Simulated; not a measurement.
Input and command of a calculation (plane waves; scalar-relativistic PAW potentials unless the input names others):

```yaml
crystal:
  lattice:
    - [3.802, 0.0, 0.0]
    - [0.0, 3.802, 0.0]
    - [0.0, 0.0, 4.836]
  atoms:
    - { symbol: Sn, position: [-0.0111589708, 0.5111589708, 0.2385] }
    - { symbol: Sn, position: [0.5, 0.0, 0.7615] }
    - { symbol: O, position: [0.0, 0.0, 0.0] }
    - { symbol: O, position: [0.5, 0.5, 0.0] }
basis:
  ecutwfc: "520 ev"
kpoints:
  mp_grid: { grid: [12, 12, 10] }
hamiltonian:
  xc: pbe
  dispersion: d3bj
scf:
  occupations: { method: gaussian, width: 0.15 }
  max_iter: 75
output:
  forces: true
  eigenvalues: true
  stress: true
```

```bash
dft run input.yaml --threads 2 --pin off --max-ram 5120MiB --backend cpu --events-out ev --progress --plain --runs-dir out
```

What is wrong with this input?

The program refuses it, because of a cutoff in the wrong unit (basis.ecutwfc: 420 → "520 ev"). With the sound run's settings it is accepted.

Abridged log:
```
Error: YAML parse error: error: line 12 column 12: unknown unit factor `ev` — a unit is read by its exact case: `eV` is a unit here, `ev` is not
  --> <input>:12:12
   |
10 |     - { symbol: O, position: [0.5, 0.5, 0.0] }
11 | basis:
12 |   ecutwfc: "520 ev"
   |            ^ unknown unit factor `ev` — a unit is read by its exact case: `eV` is a unit here, `ev` is not
13 | kpoints:
14 |   mp_grid: { grid: [12, 12, 10] }
   |
```